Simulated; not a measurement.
## Does this entry for MgScBO4 lie near equilibrium?

The cell is a Materials Project structure (computed, not necessarily an observed phase), taken as it stands.

```cif
data_MgScBO4
_symmetry_space_group_name_H-M 'Pmc2_1'
_symmetry_Int_Tables_number 26
_cell_length_a 3.2624
_cell_length_b 9.5263
_cell_length_c 9.5424
_cell_angle_alpha 90.000
_cell_angle_beta 90.000
_cell_angle_gamma 90.000
loop_
_atom_site_label
_atom_site_type_symbol
_atom_site_symmetry_multiplicity
_atom_site_Wyckoff_symbol
_atom_site_fract_x
_atom_site_fract_y
_atom_site_fract_z
Mg1 Mg 2 b 0.5000 0.4418 0.0980
Mg3 Mg 2 b 0.5000 0.8187 0.1189
Sc5 Sc 2 a 0.0000 0.0567 0.9029
Sc7 Sc 2 a 0.0000 0.6675 0.8916
B9 B 2 b 0.5000 0.1281 0.1747
B11 B 2 a 0.0000 0.3739 0.8261
O13 O 2 b 0.5000 0.3657 0.5101
O15 O 2 a 0.0000 0.1320 0.4862
O17 O 2 b 0.5000 0.2591 0.2342
O19 O 2 a 0.0000 0.2410 0.7631
O21 O 2 b 0.5000 0.1150 0.0293
O23 O 2 a 0.0000 0.3898 0.9695
O25 O 2 b 0.5000 0.0027 0.2527
O27 O 2 a 0.0000 0.4956 0.7427
```

One atom of each set is listed.

All values are calculated (DFT, PBE, plane waves and PAW, scalar-relativistic, 420 eV cutoff, Γ-centred 6×2×2 k-points, Fermi–Dirac smearing 0.02 eV), not measured.

(1) Do the atoms and the cell lie near the calculated equilibrium?

Results:

(1) Nearly. The largest force is 0.14 eV/Å, on atom 5 (Sc: 6 O at 1.97–2.24 Å), and the pressure is -1.1 GPa.

Run time: the run behind this (28 atoms in its input) took 64 s of wall time on one thread of Arm Neoverse V2. The command was `dft run input.yaml --threads 1 --pin off --max-ram 2560MiB --backend cpu --events-out ev --progress --plain --runs-dir out`. The host was shared, and the program was a development build.
